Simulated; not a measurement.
Runs of the program on Ti2Mo3. The cell holds a slab with vacuum, 5 atoms: a = 2.848 Å, b = 2.848 Å, c = 23.501 Å, α = 90.00°, β = 90.00°, γ = 111.95°.

```csv
task,level,cell,cutoff (eV),basis error allowed,gap on the mesh (eV),largest force (eV/Å),work function (eV)
projected density of states,PBE,"the (0 0 1) slab of TiMo, cut from the database cell, not relaxed",236,0.002 eV/atom,-,0.24,4.76
single point,PBEsol,as given,235,0.002 eV/atom,none,(a),4.87
single point,LDA,as given,235,0.002 eV/atom,none,0.72,5.06
single point,PBE,"the (0 0 1) slab of TiMo, cut from the database cell, not relaxed",255,0.001 eV/atom,none,0.24,4.76
```

Alike in all rows: potentials or basis all-electron LAPW, scalar-relativistic; no spin polarisation; k mesh 10 × 10 × 1; smearing fermi-dirac 0.05 eV.

Task: Fill in the values left out.

Result: (a) 0.48.

A k mesh can miss the band edges, and the runs leave out spin-orbit coupling on Mo.

A gap of «none» marks a metal or a gap under the smearing width.

Not every run made on this cell is shown here.

Cost: 4 timed runs behind this (inputs of 5 atoms) took 25 to 36 s of wall time each, on 8 threads of Intel Xeon at 2.5 GHz (Skylake/Cascade Lake). For example: LDA single point, 25 s; PBEsol single point, 25 s; PBE single point, 34 s. Each time covers all that its run computed. The hosts were shared, and the program was a development build.
